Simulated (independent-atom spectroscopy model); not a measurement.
Model calculation of the refractive index n = 1 − δ + i β from Henke atomic scattering factors, independent atoms; the tables cover 30 eV to 30 keV.

The intended calculation: Hg₂MoO₄, density 8.082 g/cm³, photon energy 524.9 eV.

Q: The run returned δ = 2.200e+00 and β = 1.863e+00. What was wrong with the input?

A: The density was typed in kg/m³, 1000 times too large, and δ and β scale with it. The sound input gives δ = 2.200e-03 and β = 1.863e-03. The typed input was:

```yaml
formula: Hg2MoO4
density: 8082   # g/cm3
photon_energy: 524.9   # eV
```
